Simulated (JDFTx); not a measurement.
# HfS (P-6m2) in JDFTx: reference runs

Aim: a first look at HfS with PBE, on the cell as given and on a disturbed one.

Program: JDFTx 1.7.0 (patched build). These are calculated values, not measurements. Logs are shortened: lines on timing, memory, paths and dates and some standing lists are left out, and cuts for length are marked. The log counts tension as positive stress, the text compression.

### 1 The crystal as given

The structure is hexagonal, space group P-6m2 (No. 187). The conventional cell has a = 3.385 Å, b = 3.385 Å, c = 3.429 Å, α = 90.00°, β = 90.00°, γ = 120.00°. Hf (site symmetry -6m2) has 6 S at 2.60 Å as nearest neighbours. Around S (site symmetry -6m2) lie 6 Hf at 2.60 Å.

The cell comes from a database or a generator and needn't be the stable form of this composition.

### 2 Single point, PBE

Contents of HfS.in:

```
lattice \
    6.3970933118    -3.1985466559     0.0000000000 \
    0.0000000000     5.5400453183     0.0000000000 \
    0.0000000000     0.0000000000     6.4803167811
coords-type Lattice
ion Hf     0.0000000000     0.0000000000     0.0000000000 1
ion S      0.6666666667     0.3333333333     0.5000000000 1

ion-species pseudo/Hf.upf
ion-species pseudo/S.upf
elec-cutoff 29 232
elec-ex-corr gga-PBE
kpoint-folding 9 9 8
elec-smearing Fermi 0.0018374661
elec-n-bands 15
electronic-SCF nIterations 100 energyDiffThreshold 1e-09
electronic-minimize nIterations 30 energyDiffThreshold 1e-7
converge-empty-states yes
forces-output-coords Cartesian

dump-name run.$VAR
dump End Ecomponents EigStats BandEigs Kpoints Forces Stress
```

Potentials or basis: PseudoDojo-SR-PBE-0.5-standard.

Launch:

```console
> jdftx -c 1 -i HfS.in -o HfS.out
```

The program printed:

```text
*************** JDFTx 1.7.0 (patched build) ***************

Input parsed successfully to the following command list (including defaults):
[... the input with its defaults ...]

---------- Setting up symmetries ----------

Found 24 point-group symmetries of the bravais lattice
Found 12 space-group symmetries with basis
Applied RMS atom displacement 1.84668e-10 bohrs to make symmetries exact.

---------- Initializing the Grid ----------
R =
[      6.39709     -3.19855            0  ]
[            0      5.54005            0  ]
[            0            0      6.48032  ]
unit cell volume = 229.664
G =
[   0.982194    0.56707         -0  ]
[          0    1.13414          0  ]
[          0         -0    0.96958  ]
Minimum fftbox size, Smin = [  44  44  48  ]
Chosen fftbox size, S = [  48  48  48  ]

---------- Initializing tighter grid for wavefunction operations ----------
R =
[      6.39709     -3.19855            0  ]
[            0      5.54005            0  ]
[            0            0      6.48032  ]
unit cell volume = 229.664
G =
[   0.982194    0.56707         -0  ]
[          0    1.13414          0  ]
[          0         -0    0.96958  ]
Minimum fftbox size, Smin = [  32  32  32  ]
Chosen fftbox size, S = [  32  32  32  ]

---------- Exchange Correlation functional ----------
Initalized PBE GGA exchange.
Initalized PBE GGA correlation.

---------- Setting up pseudopotentials ----------
Width of ionic core gaussian charges (only for fluid interactions / plotting) set to 0

Reading pseudopotential file 'pseudo/Hf.upf':
  'Hf' pseudopotential, 'PBE' functional
  Generated using ONCVPSP code by D. R. Hamann
  12 valence electrons, 4 orbitals, 8 projectors, 1001 radial grid points, with lMax = 3
    5S    l: 0   occupation:  2.0   eigenvalue: -2.462799
    5P    l: 1   occupation:  6.0   eigenvalue: -1.307320
    5D    l: 2   occupation:  2.0   eigenvalue: -0.098817
    6S    l: 0   occupation:  2.0   eigenvalue: -0.187732
  Core radius for overlap checks: 2.38 bohrs.

Reading pseudopotential file 'pseudo/S.upf':
  'S' pseudopotential, 'PBE' functional
  Generated using ONCVPSP code by D. R. Hamann
  6 valence electrons, 2 orbitals, 6 projectors, 1001 radial grid points, with lMax = 2
    3S    l: 0   occupation:  2.0   eigenvalue: -0.634163
    3P    l: 1   occupation:  4.0   eigenvalue: -0.257567
  Core radius for overlap checks: 1.43 bohrs.

Initialized 2 species with 2 total atoms.

Folded 1 k-points by 9x9x8 to 648 k-points.

---------- Setting up k-points, bands, fillings ----------
Adding inversion symmetry to k-mesh for non-inversion-symmetric unit cell.
Reduced to 60 k-points under symmetry.
Computing the number of bands and number of electrons
Calculating initial fillings.
nElectrons:  18.000000   nBands: 15   nStates: 60

----- Setting up reduced wavefunction bases (one per k-point) -----
average nbasis = 1713.100 , ideal nbasis = 1713.102

---------- Setting up ewald sum ----------
Optimum gaussian width for ewald sums = 2.176552 bohr.
Real space sum over 1331 unit cells with max indices [  5  5  5  ]
Reciprocal space sum over 2197 terms with max indices [  6  6  6  ]

---------- Allocating electronic variables ----------
Initializing wave functions:  linear combination of atomic orbitals
Note: number of bands (15) exceeds available atomic orbitals (14)
Hf pseudo-atom occupations:   s ( 2 2 )  p ( 6 )  d ( 2 )
S pseudo-atom occupations:   s ( 2 )  p ( 4 )
	FillingsUpdate:  mu: +0.587874671  nElectrons: 18.000000
LCAOMinimize: Iter:   0  F: -60.3720472066216161  |grad|_K:  9.002e-04  alpha:  1.000e+00
	FillingsUpdate:  mu: +0.595961393  nElectrons: 18.000000
LCAOMinimize: Iter:   1  F: -60.3746651056301218  |grad|_K:  1.114e-04  alpha:  4.547e-01  linmin: -9.245e-02  cgtest:  2.782e-01
LCAOMinimize: Encountered beta<0, resetting CG.
	FillingsUpdate:  mu: +0.595335594  nElectrons: 18.000000
LCAOMinimize: Iter:   2  F: -60.3747335764146911  |grad|_K:  8.318e-06  alpha:  8.196e-01  linmin:  2.974e-02  cgtest: -6.889e-02
	FillingsUpdate:  mu: +0.595365597  nElectrons: 18.000000
LCAOMinimize: Iter:   3  F: -60.3747339477546134  |grad|_K:  2.337e-06  alpha:  8.051e-01  linmin: -2.944e-04  cgtest:  3.777e-02
	FillingsUpdate:  mu: +0.595344587  nElectrons: 18.000000
LCAOMinimize: Iter:   4  F: -60.3747339666377130  |grad|_K:  2.905e-07  alpha:  5.122e-01  linmin:  5.703e-05  cgtest: -7.535e-03
LCAOMinimize: Converged (|Delta F|<1.000000e-06 for 2 iters).

-------- Electronic minimization -----------
Will mix electronic density at each iteration.
	FillingsUpdate:  mu: +0.595344587  nElectrons: 18.000000
	FillingsUpdate:  mu: +0.570688238  nElectrons: 18.000000
SCF: Cycle:  0   F: -60.450107067997052   dF: -7.537e-02   |Residual|: 6.547e-02   |deigs|: 7.870e-02
	FillingsUpdate:  mu: +0.564219775  nElectrons: 18.000000
SCF: Cycle:  1   F: -60.453173241634467   dF: -3.066e-03   |Residual|: 3.385e-02   |deigs|: 9.880e-03
	FillingsUpdate:  mu: +0.558907979  nElectrons: 18.000000
SCF: Cycle:  2   F: -60.453739498707783   dF: -5.663e-04   |Residual|: 5.548e-03   |deigs|: 8.105e-03
	FillingsUpdate:  mu: +0.559234450  nElectrons: 18.000000
SCF: Cycle:  3   F: -60.453762460600842   dF: -2.296e-05   |Residual|: 1.890e-03   |deigs|: 7.742e-04
	FillingsUpdate:  mu: +0.559261263  nElectrons: 18.000000
SCF: Cycle:  4   F: -60.453765614863379   dF: -3.154e-06   |Residual|: 4.504e-04   |deigs|: 1.679e-04
	FillingsUpdate:  mu: +0.559177040  nElectrons: 18.000000
SCF: Cycle:  5   F: -60.453766492737117   dF: -8.779e-07   |Residual|: 1.782e-04   |deigs|: 1.637e-04
	FillingsUpdate:  mu: +0.559198521  nElectrons: 18.000000
SCF: Cycle:  6   F: -60.453766736300373   dF: -2.436e-07   |Residual|: 3.277e-05   |deigs|: 5.822e-05
	FillingsUpdate:  mu: +0.559197675  nElectrons: 18.000000
SCF: Cycle:  7   F: -60.453766819236890   dF: -8.294e-08   |Residual|: 1.962e-05   |deigs|: 4.333e-05
	FillingsUpdate:  mu: +0.559195481  nElectrons: 18.000000
SCF: Cycle:  8   F: -60.453766838797478   dF: -1.956e-08   |Residual|: 8.613e-06   |deigs|: 4.788e-05
	FillingsUpdate:  mu: +0.559193715  nElectrons: 18.000000
SCF: Cycle:  9   F: -60.453766847333092   dF: -8.536e-09   |Residual|: 2.518e-06   |deigs|: 3.844e-05
	FillingsUpdate:  mu: +0.559193947  nElectrons: 18.000000
SCF: Cycle: 10   F: -60.453766848859985   dF: -1.527e-09   |Residual|: 2.148e-06   |deigs|: 1.993e-05
	FillingsUpdate:  mu: +0.559193537  nElectrons: 18.000000
SCF: Cycle: 11   F: -60.453766849785659   dF: -9.257e-10   |Residual|: 1.368e-06   |deigs|: 4.000e-05
	FillingsUpdate:  mu: +0.559193196  nElectrons: 18.000000
SCF: Cycle: 12   F: -60.453766849961212   dF: -1.756e-10   |Residual|: 2.392e-07   |deigs|: 2.504e-05
SCF: Converged (|Delta E|<1.000000e-09 for 2 iters).

Setting wave functions to eigenvectors of Hamiltonian
Converging empty states (this may take a while):
EmptyStates: None of the convergence criteria satisfied.
|deigs|: 3.431e-04

# Stress tensor in Cartesian coordinates [Eh/a0^3]:
[ -6.81581e-05            0            0  ]
[            0 -6.81581e-05            0  ]
[            0            0 -9.61737e-05  ]

# Ionic positions in lattice coordinates:
ion Hf   0.000000000016667  -0.000000000016667   0.000000000000000 1
ion S   0.666666666683333   0.333333333316667   0.500000000000000 1

# Forces in Cartesian coordinates:
force Hf   0.000000000000000   0.000000000000000   0.000000000000000 1
force S  -0.000000000000000   0.000000000000000   0.000000000000000 1

# Energy components:
   Eewald =      -50.4323222726440932
       EH =        7.9727627598320110
     Eloc =      -30.3010984847409937
      Enl =        4.1995896173999085
      Exc =      -17.5116203255557217
 Exc_core =        7.0732710443230262
       KE =       18.5456886025467043
-------------------------------------
     Etot =      -60.4537290588391727
       TS =        0.0000377911220365
-------------------------------------
        F =      -60.4537668499612124

IonicMinimize: Iter:   0  F: -60.453766849961212  |grad|_K:  0.000e+00
IonicMinimize: Converged (|grad|_K<1.000000e-04).

#--- Lowdin population analysis ---
# oxidation-state Hf +0.177
# oxidation-state S -0.027

Dumping 'run.eigStats' ...
	eMin: -1.743593 at state 0 ( [ +0.000000 +0.000000 +0.000000 ] spin 0 )
	HOMO: +0.558793 at state 55 ( [ +0.333333 +0.333333 +0.000000 ] spin 0 )
	mu  : +0.559193
	LUMO: +0.567422 at state 8 ( [ +0.000000 +0.111111 +0.375000 ] spin 0 )
	eMax: +0.899623 at state 56 ( [ +0.333333 +0.333333 +0.125000 ] spin 0 )
	HOMO-LUMO gap: +0.008629
	Optical gap  : +0.018848 at state 55 ( [ +0.333333 +0.333333 +0.000000 ] spin 0 )
WARNING: the last solve of the electrons (or of bands or displaced states from it) ended unconverged.
Done!
[note: the HOMO, LUMO and gaps printed at the end count levels as full or empty at half filling, so they show a gap where a level is partly filled]
```

It took 51 s on 1 thread of Arm Neoverse V2, shared host; peak memory 0.14 GiB.

What came out:

```
Free energy            : -1645.0308 eV
Pressure               : 2.3 GPa
Band gap on the k mesh : none (metal or under the smearing width)
```

Levels at points of the mesh, in eV from the Fermi level:
```tsv
k point	band 6	band 7	band 8	band 9	band 10	band 11	band 12	band 13
(0.00, 0.00, 0.00)	-4.08	-4.08	-3.88	-3.15	1.52	2.56	2.56	2.92
(0.00, 0.00, 0.50)	-8.90	-3.64	-3.64	-0.03	-0.03	2.01	2.01	2.18
```

Caveat: the empty levels aren't tightly converged. Spin-orbit coupling is left out, which matters for the levels of Hf.

### 3 Single point, PBE (atoms moved at random, drawn with an rms of 0.05 Å)

HfS.in, as its differences from that of step 2:

```diff
@@ -5,4 +5,4 @@
 coords-type Lattice
-ion Hf     0.0000000000     0.0000000000     0.0000000000 1
-ion S      0.6666666667     0.3333333333     0.5000000000 1
+ion Hf    -0.0053590000     0.0023600000     0.0060000000 1
+ion S      0.6648350000     0.3371690000     0.5139230000 1
```

Potentials or basis: PseudoDojo-SR-PBE-0.5-standard.

Launch:

```console
> jdftx -c 1 -i HfS.in -o HfS.out
```

Wall time 4.6 min (1 thread of Arm Neoverse V2, shared host); peak memory 0.6 GiB.

Results (log left out):

- Free energy: -1645.0268 eV
- Pressure: 2.3 GPa
- Largest force: 0.273 eV/Å
- Band gap on the k mesh: none (metal or under the smearing width)

Forces in eV/Å, atoms in the order of the input:
```
Hf   0.093  0.042  0.253
S   -0.093 -0.043 -0.253
```

Stress tensor (GPa, compression positive):
```
 1.96 -0.22  0.05
-0.22  2.17  0.02
 0.05  0.02  2.91
```

Levels at points of the mesh, in eV from the Fermi level:
```
           k point  band 5  band 6  band 7  band 8  band 9  band 10  band 11  band 12  band 13
(0.00, 0.00, 0.00)  -16.37   -4.08   -4.07   -3.91   -3.12     1.52     2.52     2.58     2.89
(0.00, 0.00, 0.50)  -14.79   -8.89   -3.68   -3.60   -0.04    -0.02     1.96     2.07     2.19
```
